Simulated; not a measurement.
Level of theory: DFT PBE, scalar-relativistic, plane waves, PAW. Settings: cutoff 420 eV, Γ-centred meshes spaced at most about 0.3 Å⁻¹, and about 0.25 Å⁻¹ or finer for metals (2π included), Gaussian smearing. No spin polarisation in the final relaxations.

Temperature and zero-point effects are left out.

Compare these two cells of SnP3, each relaxed at this level.

A.

```
CELL_PARAMETERS angstrom
-1.88968 1.88968 5.21238
1.88968 -1.88968 5.21238
1.88968 1.88968 -5.21238
ATOMIC_POSITIONS crystal
Sn 0.00000 0.00000 0.00000
P 0.74168 0.74168 0.00000
P 0.25832 0.25832 0.00000
P 0.50000 0.50000 0.00000
```

B.

```
CELL_PARAMETERS angstrom
3.72155 2.14864 3.60956
-3.72155 2.14864 3.60956
0.00000 -4.29728 3.60956
ATOMIC_POSITIONS crystal
Sn 0.25365 0.25365 0.25365
Sn 0.74635 0.74635 0.74635
P 0.79834 0.25779 0.79834
P 0.79834 0.79834 0.25779
P 0.25779 0.79834 0.79834
P 0.20166 0.74221 0.20166
P 0.74221 0.20166 0.20166
P 0.20166 0.20166 0.74221
```

**Question.** Which would you expect to be lower, and how large is the difference?

**Answer.** B is lower, by 238 meV/atom. A has space group I4/mmm (No. 139), 18.6 Å³/atom and no gap on its mesh; B has space group R-3m (No. 166), 21.6 Å³/atom and no gap. Counting P atoms around Sn (those within 1.25 times the shortest such distance or 1.15 times the sum of covalent radii, 1.27 where that leaves under three; a plus sign parts nearer from farther groups), A has Sn 6 and B has Sn 3+3. B holds P–P units of three or more atoms (shortest 2.24 Å); in A the shortest P–P distance is 2.52 Å, near bonding range too. The lower one is the more open, so pressure narrows the difference. In A, around Sn lie 6 P at 2.67–2.69 Å; P on a site of symmetry 4mm has 1 P at 2.52 Å, 4 P at 2.68 Å and 1 Sn at 2.69 Å; around P on a site of symmetry 4/mmm lie 2 P at 2.52 Å and 4 Sn at 2.67 Å. In B, Sn has 3 P at 2.71 Å and 3 P at 2.97 Å; around P lie 2 P at 2.24 Å, 1 Sn at 2.71 Å and 1 Sn at 2.97 Å. Origin: A was invented; B is a cell as deposited in COD, relaxed.

In I4/mmm an odd number of electrons in the primitive cell allows no gap without spin; a larger cell or a magnetic state could open one. A magnetic state wasn't ruled out in cells without spin, among them I4/mmm. Cells relaxed within their symmetry can be saddle points.

Cost: of two of the runs behind this (PBE cell relaxation; inputs of 4 to 8 atoms), the shorter took 4.7 min of wall time and the longer 9.4 min, on one thread of Intel Xeon at 2.5 GHz (Skylake/Cascade Lake). Launch command: `dft run input.yaml --threads 1 --pin off --max-ram 2560MiB --backend cpu --events-out ev --progress --plain --runs-dir out`. The hosts were shared with other jobs. The program was a development build.
